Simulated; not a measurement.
Crystal: AlGaP2.

```
CELL_PARAMETERS angstrom
3.86549 0.00000 0.00000
0.00000 3.86549 0.00000
0.00000 0.00000 5.45561
ATOMIC_POSITIONS crystal
Ga 0.00000 0.00000 0.00000
P 0.50000 0.00000 0.74961
P 0.00000 0.50000 0.25039
Al 0.50000 0.50000 0.50000
```

The cell comes from a database or a generator and needn't be the stable form of this composition.

Below is the output of the program for this cell. Logs are shortened: lines on timing, memory, paths and dates and some standing lists are left out, and cuts for length are marked.

```text
Warning: RAYON_NUM_THREADS=2 ignored (pool sized by the plan → 2); use --threads N
LAPW: plane waves up to 8.474 Å⁻¹, error target 2.0e-3 eV per atom; small_component_spin mean_spin; Al in spheres of 1.264 Å, 11 of its electrons in bands, Dirac shells []; P in spheres of 1.030 Å, 13 of its electrons in bands, Dirac shells []; Ga in spheres of 1.266 Å, 21 of its electrons in bands, Dirac shells [] (how accurate: hamiltonian.pseudopotentials.lapw.basis_error, Limitations)
Engine: dft, x86_64-unknown-linux-gnu
Pseudopotentials: kind: all_electron
Pseudopotential: Ga, LAPW, valence charge 21, lapw/all_electron/scalar/gaussian/Ga, Koelling and Harmon's equation, gaussian nucleus
Pseudopotential: P, LAPW, valence charge 13, lapw/all_electron/scalar/gaussian/P, Koelling and Harmon's equation, gaussian nucleus
Pseudopotential: Al, LAPW, valence charge 11, lapw/all_electron/scalar/gaussian/Al, Koelling and Harmon's equation, gaussian nucleus
Functional definition: PBE
  parameter kappa = 0.804
  parameter beta = 0.06672455060314922
  exchange = pbe_x(kappa = kappa, mu = beta*pi^2/3)
  correlation = pbe_c(beta = beta)
Crystal: 4 atoms, lattice volume = 81.518 Å³
Basis set: ecut = 273.61086541738376 eV, 855 PW (Γ), exchange–correlation at level 2
Bands: 35, of which v1, the nominal top of the filled ones, is band 29 counted from 1 (28 counted from 0)
[... 113 lines left out ...]
  E_kinetic    = 79250.135175
  E_xc         = -3831.036732
  E_electrostatic = -153546.519886  (all electrons and nuclei)
  E_smearing   = -0.000000  (= −TS)
  E_closure    = 0.000000  (closes the sum)
  E_atoms      = -78107.976011  (free atoms, spherical and without spin; not in F)
  Σ components = -78127.421442   (vs F -78127.421442, Δ=0.00e0)
  Basis errors (estimates in eV, not in F): energy 6.9e-4 per atom: plane waves 6.0e-4 (3.6e-4 summed), levels above the bands 2.5e-45, relativity 1.9e-8, radial functions 9.0e-5, core shells 8.1e-11; eigenvalues (radial functions only) 1.4e-6; not estimated: angular momenta, meshes, grids; target (lapw.basis_error) 2.0e-3; muffin-tin radii Al 1.264 Å, P 1.030 Å, Ga 1.266 Å
--- Forces (eV/Å), atoms counted from 1 ---
  atom   1  Ga     0.00000000     0.00000000     0.00000000
  atom   2  P     -0.00000000     0.00000000    -0.05404024
  atom   3  P     -0.00000000     0.00000000     0.05404024
  atom   4  Al     0.00000000     0.00000000     0.00000000
  max |Σ_I F_I| component: 1.56e-17 eV/Å
--- Band table (eV; the first three rows and the last of 30) ---
  k-point 0: bands = ["-159.9190", "-159.9190", "-135.7746", "-110.4061", "-110.4061", "-110.3913", "-110.3912", "-110.3742", "-110.3742", "-95.2553", "-86.5073", "-86.5056", "-86.5056", "-56.7178", "-56.7178", "-56.7176", "-7.0209", "-6.9335", "-6.9335", "-6.8866", "-6.8563", "-4.6303", "-1.9780", "1.3515", "4.9615", "4.9615", "7.3036", "7.3451", "7.3451", "9.0327", "9.2057", "10.1761", "11.5688", "11.5711", "11.5711"]
  k-point 1: bands = ["-159.9190", "-159.9190", "-135.7746", "-110.4061", "-110.4061", "-110.3912", "-110.3912", "-110.3742", "-110.3742", "-95.2553", "-86.5073", "-86.5056", "-86.5056", "-56.7178", "-56.7178", "-56.7176", "-7.0227", "-6.9337", "-6.9337", "-6.8860", "-6.8563", "-4.4750", "-2.4317", "1.9740", "5.1112", "5.1112", "6.4123", "6.9704", "6.9704", "9.0407", "9.7911", "10.8797", "11.1765", "12.1400", "12.1400"]
  k-point 2: bands = ["-159.9190", "-159.9190", "-135.7746", "-110.4061", "-110.4061", "-110.3913", "-110.3912", "-110.3742", "-110.3742", "-95.2553", "-86.5073", "-86.5056", "-86.5056", "-56.7178", "-56.7178", "-56.7176", "-7.0254", "-6.9340", "-6.9340", "-6.8851", "-6.8562", "-4.0416", "-3.2255", "3.2449", "4.9547", "5.5359", "5.5359", "6.2509", "6.2509", "9.4559", "10.2787", "10.7472", "11.6330", "13.4267", "13.4267"]
  k-point 29: bands = ["-159.9190", "-159.9190", "-135.7746", "-110.4061", "-110.4061", "-110.3912", "-110.3912", "-110.3742", "-110.3742", "-95.2553", "-86.5073", "-86.5056", "-86.5056", "-56.7180", "-56.7180", "-56.7176", "-6.9943", "-6.9916", "-6.9045", "-6.8849", "-6.8621", "-2.0903", "-1.9882", "1.1704", "2.1993", "3.7288", "4.0073", "4.6842", "4.8819", "10.7108", "11.3852", "12.0447", "12.7640", "13.2063", "14.2043"]
--- Phonons: 7 displaced members + reference (amplitude 0.01 Å, Σ member SCF iterations 51) ---
  symmetry images taken by strict's conditions (phonons.symmetry_images: auto; settled by no image being taken that strict refuses)
  ASR residual: 9.351e-4 → 0.000e0 eV/Å²; symmetrization residual: 4.793e-4 eV/Å²
  largest component of a force at the reference: 5.4e-2 eV/Å
  ASR residual per site (eV/Å²): 9.35e-4 7.47e-4 7.47e-4 3.74e-4
  Γ frequencies (cm⁻¹): 0.00 0.00 0.00 119.34 119.34 296.18 347.59 347.59 356.78 430.57 435.32 435.32
  density of states and harmonic sums: on the 16×16×11 q-mesh, interpolated from the force constants of a 1×1×1 supercell (no non-analytic term)
  largest difference from the sums on the solved wave vectors: F 3.91e-1 eV, S 6.50e-4 and C_V 2.58e-4 eV/K
  zero-point energy: 0.204675 eV/cell   skipped modes (ω ≤ 0): 3   left out of the sums: 8.88e-5 of the cell's modes: C_V's classical limit lies that fraction below 3 k_B per atom; for a crystal, a wire or a layer, F and S can be off by more, and a phonons.interpolated_qmesh denser along its periods is the remedy for the sampling
```

Problem. Write the input and the command behind it.

Solution. Phonons with PBE, no spin polarisation. The files as run (others can give the same):

input.yaml
```yaml
crystal:
  lattice:
    - [3.86549234, 0.0, 0.0]
    - [0.0, 3.86549234, 0.0]
    - [0.0, 0.0, 5.45560781]
  atoms:
    - { symbol: Ga, position: [0.0, 0.0, 0.0] }
    - { symbol: P, position: [0.5, 0.0, 0.7496088] }
    - { symbol: P, position: [0.0, 0.5, 0.2503912] }
    - { symbol: Al, position: [0.5, 0.5, 0.5] }
kpoints:
  mp_grid: { grid: [7, 7, 5] }
scf:
  occupations: { method: fermi_dirac, width: 0.05 }
hamiltonian:
  xc: pbe
  pseudopotentials: { kind: all_electron, lapw: { basis_error: 0.002 } }
output: {}
phonons:
  method: fd
  supercell: [1, 1, 1]
```

Potentials or basis: all-electron LAPW, scalar-relativistic.
Launch:
```sh
$ dft run input.yaml --threads 2 --pin off --max-ram 6144MiB --backend cpu --events-out ev --progress --plain --runs-dir out
```

Caveat: the program listed the state as in doubt; an odd mesh through Γ misses points on the zone boundary, where band edges often lie.

Run time: the PBE phonon run behind this took 6.3 min (wall time) on 2 threads of AMD EPYC 7R43 (Zen 3), with a peak memory of 0.6 GiB. The host was shared with other jobs. The program was a development build.
